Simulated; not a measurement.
**Calculated with an electronic-structure code: Ag₃Sn, vacancy hop by nudged elastic band**

Run with:

```bash
dft run input.yaml --threads 4 --pin off --max-ram 8192MiB --backend cpu --events-out ev --progress --plain --runs-dir out
```

Input:

```yaml
crystal:
  lattice:
    - [5.914392, 0.0, 0.0]
    - [0.0, 9.474522, 0.0]
    - [0.0, 0.0, 5.137731]
  atoms:
    - { symbol: Ag, position: [0.00168984, 0.12348853, 0.66343563] }
    - { symbol: Ag, position: [0.49992971, 0.12364064, 0.66139626] }
    - { symbol: Ag, position: [0.50280674, 0.374585, 0.33751797] }
    - { symbol: Ag, position: [0.00188945, 0.37566781, 0.3364106] }
    - { symbol: Ag, position: [0.24845624, 0.37503534, 0.82736754] }
    - { symbol: Ag, position: [0.74777202, 0.12302635, 0.17196387] }
    - { symbol: Sn, position: [0.24257992, 0.122963, 0.16721358] }
    - { symbol: Ag, position: [0.00600323, 0.62550504, 0.65948407] }
    - { symbol: Ag, position: [0.50232708, 0.62565483, 0.66753854] }
    - { symbol: Ag, position: [0.50141498, 0.87583257, 0.32950057] }
    - { symbol: Ag, position: [0.00612391, 0.87778018, 0.33568107] }
    - { symbol: Ag, position: [0.24119776, 0.87571707, 0.82921676] }
    - { symbol: Ag, position: [0.74952722, 0.6243824, 0.17382857] }
    - { symbol: Sn, position: [0.24600645, 0.62223815, 0.17086288] }
    - { symbol: Sn, position: [0.76047589, 0.87090058, 0.83489901] }
kpoints:
  mp_grid: { grid: [3, 2, 3] }
magnetization:
  spin_polarized: false
scf:
  occupations: { method: cold, width: 0.15 }
hamiltonian:
  pseudopotentials: { kind: paw }
  xc: pbe
basis:
  ecutwfc: 420
neb:
  images: 3
  relax_end_points: true
  climbing: true
  f_tol: 0.1
  max_iterations: 40
  order_check: false
  final_atoms:
    - { symbol: Ag, position: [0.00168984, 0.12348853, 0.66343563] }
    - { symbol: Ag, position: [0.49992971, 0.12364064, 0.66139626] }
    - { symbol: Ag, position: [0.50280674, 0.374585, 0.33751797] }
    - { symbol: Ag, position: [0.00188945, 0.37566781, 0.3364106] }
    - { symbol: Ag, position: [0.24845624, 0.37503534, 0.82736754] }
    - { symbol: Ag, position: [0.74777202, 0.12302635, 0.17196387] }
    - { symbol: Sn, position: [-0.24639757, 0.37455991, -0.16164478] }
    - { symbol: Ag, position: [0.00600323, 0.62550504, 0.65948407] }
    - { symbol: Ag, position: [0.50232708, 0.62565483, 0.66753854] }
    - { symbol: Ag, position: [0.50141498, 0.87583257, 0.32950057] }
    - { symbol: Ag, position: [0.00612391, 0.87778018, 0.33568107] }
    - { symbol: Ag, position: [0.24119776, 0.87571707, 0.82921676] }
    - { symbol: Ag, position: [0.74952722, 0.6243824, 0.17382857] }
    - { symbol: Sn, position: [0.24600645, 0.62223815, 0.17086288] }
    - { symbol: Sn, position: [0.76047589, 0.87090058, 0.83489901] }
```

Origin of the cell: a database entry, scaled a little.

The cell is 1×2×1 cells of Ag3Sn with one Sn taken out; atom 7 (Sn) hops into the empty site, 4.11 Å away before the end points are relaxed. All atoms were shaken by about 0.02 Å first.

Output (shortened):

```
Warning: neb: disabling space-group detection — the band's intermediate images generally break the endpoint symmetry, so no spatial operation reduces the k-mesh or symmetrises the density, ex […]
Pseudopotentials: kind: paw
Pseudopotential: Ag, paw, valence charge 19, recommended cutoff 420 eV (normal), Ag.paw
Pseudopotential: Sn, paw, valence charge 14, recommended cutoff 420 eV (normal), Sn.paw
Functional definition: PBE
  exchange = pbe_x(kappa = kappa, mu = beta*pi^2/3)
  correlation = pbe_c(beta = beta)
parallel-image band execution: 3 concurrent image workers
NEB image 0
Crystal: 15 atoms, lattice volume = 287.898 Å³
Basis set: ecut = 420 eV, 5653 PW (Γ), exchange–correlation on 80×128×72 points (8 copies of the dense FFT grid, shifted against one another)
Bands: 162, of which v1, the nominal top of the filled ones, is band 135 counted from 1 (134 counted from 0)
[… 6 lines left out …]
Initial density: superposition of atomic densities (neutral atoms: chi_scale 0, normalization atom), corrected by the library's trained network
Functional: x = pbe(κ = 0.804, μ = 0.219515), c = pbe(β = 0.066725)
SCF iter   1: F=—  HF=-109158.282122 eV  Δρ=2.62e-3  dr2=4.48e-2  defer=74
SCF iter   2: F=—  HF=-109158.279076 eV  S|Δr|=    0.00e0  Δρ=1.41e-3  dr2=7.73e-3  defer=80
SCF iter   3: F=—  HF=-109158.278646 eV  S|Δr|=    0.00e0  Δρ=1.08e-3  dr2=5.12e-3  defer=80
[… 2 lines left out …]
SCF iter   6: F=—  HF=-109158.277468 eV  S|Δr|=    0.00e0  Δρ=3.05e-5  dr2=3.33e-6  defer=80
SCF iter   7: F=—  HF=-109158.277469 eV  S|Δr|=    0.00e0  Δρ=1.18e-5  dr2=6.26e-7  defer=80
SCF iter   8: F=-109158.277469 eV  HF=-109158.277469 eV  S|Δr|=    0.00e0  Δρ=3.59e-6  dr2=4.30e-8
NEB iter   1: max|band force component| = 1.027e1 eV/Å  barrier→ = 11.2580 eV  barrier← = 11.2581 eV  Δτ_max = 0.2000 Å  (42 SCF iters)
NEB iter   2: max|band force component| = 3.929e0 eV/Å  barrier→ = 4.7002 eV  barrier← = 4.7004 eV  Δτ_max = 0.1757 Å  (25 SCF iters)
NEB iter   3: max|band force component| = 2.054e0 eV/Å  barrier→ = 2.6701 eV  barrier← = 2.6702 eV  Δτ_max = 0.1986 Å  (23 SCF iters)
NEB iter   4: max|band force component| = 9.680e-1 eV/Å  barrier→ = 1.6568 eV  barrier← = 1.6569 eV  Δτ_max = 0.1930 Å  (22 SCF iters)
NEB iter   5: max|band force component| = 5.633e-1 eV/Å  barrier→ = 1.1925 eV  barrier← = 1.1926 eV  Δτ_max = 0.1960 Å  (23 SCF iters)
NEB iter   6: max|band force component| = 3.195e-1 eV/Å  barrier→ = 0.8110 eV  barrier← = 0.8111 eV  CI = image 2  Δτ_max = 0.1971 Å  (25 SCF iters)
NEB iter   7: max|band force component| = 3.202e-1 eV/Å  barrier→ = 0.6631 eV  barrier← = 0.6633 eV  CI = image 1  Δτ_max = 0.1972 Å  (25 SCF iters)
NEB iter   8: max|band force component| = 4.426e-1 eV/Å  barrier→ = 0.6886 eV  barrier← = 0.6887 eV  CI = image 1  Δτ_max = 0.0991 Å  (24 SCF iters)
NEB iter   9: max|band force component| = 3.014e-1 eV/Å  barrier→ = 0.6597 eV  barrier← = 0.6598 eV  CI = image 1  Δτ_max = 0.0993 Å  (25 SCF iters)
NEB iter  10: max|band force component| = 2.953e-1 eV/Å  barrier→ = 0.6306 eV  barrier← = 0.6307 eV  CI = image 1  Δτ_max = 0.1972 Å  (26 SCF iters)
[… 2 lines left out …]
NEB iter  13: max|band force component| = 1.913e-1 eV/Å  barrier→ = 0.4986 eV  barrier← = 0.4987 eV  CI = image 3  Δτ_max = 0.1997 Å  (25 SCF iters)
NEB iter  14: max|band force component| = 2.050e-1 eV/Å  barrier→ = 0.4679 eV  barrier← = 0.4680 eV  CI = image 3  Δτ_max = 0.1978 Å  (27 SCF iters)
NEB iter  15: max|band force component| = 2.882e-1 eV/Å  barrier→ = 0.4581 eV  barrier← = 0.4582 eV  CI = image 3  Δτ_max = 0.1984 Å  (26 SCF iters)
NEB iter  16: max|band force component| = 1.855e-1 eV/Å  barrier→ = 0.4500 eV  barrier← = 0.4501 eV  CI = image 3  Δτ_max = 0.1791 Å  (25 SCF iters)
NEB iter  17: max|band force component| = 1.064e-1 eV/Å  barrier→ = 0.4123 eV  barrier← = 0.4124 eV  CI = image 3  Δτ_max = 0.1974 Å  (25 SCF iters)
NEB iter  18: max|band force component| = 1.035e-1 eV/Å  barrier→ = 0.3793 eV  barrier← = 0.3794 eV  CI = image 3  Δτ_max = 0.1007 Å  (24 SCF iters)
NEB iter  19: max|band force component| = 1.099e-1 eV/Å  barrier→ = 0.3678 eV  barrier← = 0.3679 eV  CI = image 3  Δτ_max = 0.1000 Å  (24 SCF iters)
NEB iter  20: max|band force component| = 1.111e-1 eV/Å  barrier→ = 0.3710 eV  barrier← = 0.3711 eV  CI = image 1  Δτ_max = 0.0997 Å  (25 SCF iters)
NEB iter  21: max|band force component| = 1.238e-1 eV/Å  barrier→ = 0.3711 eV  barrier← = 0.3712 eV  CI = image 1  Δτ_max = 0.0500 Å  (25 SCF iters)
NEB iter  22: max|band force component| = 8.728e-2 eV/Å  barrier→ = 0.3559 eV  barrier← = 0.3560 eV  CI = image 1  Δτ_max = 0.0000 Å  (23 SCF iters)
--- NEB band (5 images, 22 band iterations, 559 SCF iterations, 43 more in tests of the images' electronic states and relaxations of end points) ---
  forward barrier  = 0.355893 eV
  backward barrier = 0.356004 eV
  lagrangian_above_aufbau_ev (what the smearing adds, to first order; not taken off the barriers): saddle image -0.012308 eV, end points -0.007990 and -0.008069 eV
  climbing image's point = of an order that was not read
  energies are F+E_penalty+E_count in eV, relative to image 0
  image     s (Å)  Δ vs image 0  max|band force component| (eV/Å)
      0    0.0000      0.000000                                 —
  *   1    3.5353      0.355893                          6.766e-2
      2    7.0900      0.122843                          4.320e-2
      3   10.6388      0.321723                          8.728e-2
      4   14.1760     -0.000111                                 —
```

The converged band:

```
image  path over all atoms (Å)  ΔF (eV)   Sn x     y  z (Å)
    0                     0.00    0.000   1.48  1.30   0.86
    1                     3.54    0.356   0.77  2.15   0.61
    2                     7.09    0.123  -0.32  2.63  -0.04
    3                    10.64    0.322  -0.88  2.77  -0.60
    4                    14.18    0.000  -1.47  3.43  -0.85
```

Relaxed start, forces in eV/Å:

```xyz
15
Lattice="5.914 0.000 0.000 0.000 9.475 0.000 0.000 0.000 5.138" Properties=species:S:1:pos:R:3:forces:R:3 pbc="T T T" image=0
Ag   -0.035    1.255    3.423   -0.001    0.004   -0.006
Ag    2.997    1.255    3.422    0.001    0.004   -0.001
Ag    3.028    3.548    1.763    0.012    0.001   -0.001
Ag   -0.063    3.547    1.764   -0.017    0.002   -0.002
Ag    1.480    3.546    4.234    0.003    0.004   -0.004
Ag    4.439    1.238    0.841    0.000    0.010    0.009
Sn    1.482    1.299    0.855    0.002   -0.017    0.001
Ag   -0.033    5.840    3.423   -0.002   -0.003   -0.002
Ag    2.997    5.838    3.425    0.002   -0.002   -0.004
Ag    2.939    8.284    1.726   -0.010    0.001    0.001
Ag    0.026    8.287    1.726    0.008   -0.003    0.001
Ag    1.482    8.286    4.274   -0.002   -0.003    0.000
Ag    4.440    5.859    0.845    0.000   -0.011    0.003
Sn    1.482    5.798    0.856   -0.001    0.009    0.000
Sn    4.438    8.283    4.241    0.004    0.004    0.004
```

Highest image (1), forces in eV/Å:

```xyz
15
Lattice="5.914 0.000 0.000 0.000 9.475 0.000 0.000 0.000 5.138" Properties=species:S:1:pos:R:3:forces:R:3 pbc="T T T" image=1
Ag   -0.037    0.997    2.994   -0.013   -0.005   -0.008
Ag    2.882    1.327    3.319   -0.007   -0.038   -0.001
Ag    3.240    3.489    1.289   -0.017    0.004    0.051
Ag   -1.211    3.408    3.863   -0.013   -0.003   -0.034
Ag    1.643    3.755    3.623   -0.019    0.011    0.015
Ag    4.003    0.926    0.760    0.019    0.048   -0.029
Sn    0.774    2.148    0.610    0.031   -0.012    0.064
Ag    0.518    6.222    3.288   -0.033   -0.037   -0.002
Ag    3.595    5.806    3.009   -0.016    0.006   -0.043
Ag    2.309    8.312    2.105    0.004    0.056   -0.016
Ag   -0.556    8.055    1.526   -0.023   -0.003    0.011
Ag    1.362    8.765    4.715   -0.011   -0.002   -0.006
Ag    5.331    5.311    0.705    0.068   -0.044    0.022
Sn    2.210    5.964    0.478    0.061    0.002   -0.028
Sn    4.314    8.272    4.113   -0.030    0.016    0.006
```

Relaxed end, forces in eV/Å:

```xyz
15
Lattice="5.914 0.000 0.000 0.000 9.475 0.000 0.000 0.000 5.138" Properties=species:S:1:pos:R:3:forces:R:3 pbc="T T T" image=4
Ag    0.075    1.180    3.378    0.001    0.000   -0.001
Ag    2.896    1.180    3.377   -0.001    0.001    0.001
Ag    2.927    3.471    1.717    0.000    0.000   -0.003
Ag    0.045    3.471    1.717   -0.001    0.000    0.000
Ag    1.486    3.489    4.296   -0.001   -0.001   -0.001
Ag    4.443    1.180    0.906    0.000    0.000    0.002
Sn   -1.471    3.431   -0.853    0.001    0.000   -0.001
Ag   -0.015    5.917    3.410    0.000    0.000    0.001
Ag    2.988    5.917    3.411    0.000    0.000    0.001
Ag    2.928    8.363    1.717    0.000    0.001   -0.002
Ag    0.046    8.364    1.717   -0.001    0.000   -0.001
Ag    1.486    8.345    4.296    0.000    0.001   -0.001
Ag    4.444    5.917    0.863    0.000    0.000    0.002
Sn    1.486    5.917    0.894    0.000    0.000    0.005
Sn    4.443    8.403    4.284    0.001    0.000   -0.001
```

Barrier of this path: 0.36 eV forwards, 0.36 eV backwards, after 22 band iterations.

Caveats: the highest image isn't shown to be the top of the path; the k mesh is coarse if the cell is a metal; a small cell with a neutral vacancy and no spin, whose shape can make like sites unlike; the cell is held at a rescaled volume, and strain moves barriers; the hop was drawn among near neighbours and need not be the easiest path; few images and a loose tolerance, and neither the top nor the ends were tested for their order; the path has more than one hump.

It ran for 8.7 min on 4 threads of Intel(R) Xeon(R) 6975P-C (Granite Rapids) (shared host), peak memory 2.5 GiB, from the program's own first density.
